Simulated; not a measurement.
Te2W under changes of volume

One of the cells (25.750 Å³/atom); the others are scaled copies at fixed shape and fractional positions:

```
W Te
1.0
     3.49600    0.00000    0.00000
     0.00000    6.28200    0.00000
     0.00000    0.00000   14.07000
W Te
4 8
Direct
  0.00000 0.90050 0.50000
  0.50000 0.09950 0.00000
  0.50000 0.54140 0.51490
  0.00000 0.45860 0.01490
  0.50000 0.80020 0.36000
  0.00000 0.19980 0.86000
  0.00000 0.85170 0.11070
  0.50000 0.14830 0.61070
  0.50000 0.35590 0.15510
  0.00000 0.64410 0.65510
  0.00000 0.29410 0.40350
  0.50000 0.70590 0.90350
```

* Program: an electronic-structure code
* Functional: BLYP
* Dispersion: D3(BJ)
* Potentials or basis: built-in PAW
* Cutoff: 420 eV (not typed: the program's choice for these potentials)
* k mesh: 8 × 5 × 2
* Occupations: fermi-dirac, width 0.05 eV
* Spin: no spin polarisation

```tsv
volume (Å³/atom)	energy over the lowest point (meV/atom)	pressure (GPa)	largest force (eV/Å)
24.205	42.19	8.4	1.735
24.720	19.90	5.6	1.328
25.235	6.14	3.1	0.952
25.750	0.00	0.8	0.606
26.265	?	?	?
26.780	7.55	-3.0	0.231
27.295	19.89	-4.6	0.323
```

**Question.** What does the run at 26.265 Å³/atom give?

**Answer.** Energy over the lowest point 0.71 meV/atom; pressure -1.2 GPa; largest force 0.289 eV/Å.

Worked out: A Birch-Murnaghan fit of order 3 (a polynomial in V^(-2/3)) to the other rows has its minimum at 25.95 Å³/atom with B0 = V·E''(V) = 103 GPa and B' = 4.5 at fixed shape and positions, which overstates the stiffness. It gives 0.71 meV/atom at 26.265 Å³/atom, against the run's 0.71, and -dE/dV = -1.2 GPa, against -1.2.

Energies are extrapolated to zero smearing.

Caveats: the PAW data sets come from PBE, with cores solved anew for the run's functional, which leaves a small shift of forces and pressure; pairwise dispersion overbinds metals, which lowers pressure and volume (some runs); forces of over 1 eV/Å show positions far from the minimum, so gaps and moduli don't describe the material at rest (some runs).

Time and hardware: 7 timed runs behind this (BLYP+D3(BJ) single point; inputs of 12 atoms) took 58 to 82 s of wall time each (median 61 s), on 2 threads of Arm Neoverse V1. Launch command: `dft run input.yaml --threads 2 --pin off --max-ram 5120MiB --backend cpu --events-out ev --progress --plain --runs-dir out`. The hosts were shared with other jobs. The program was a development build.
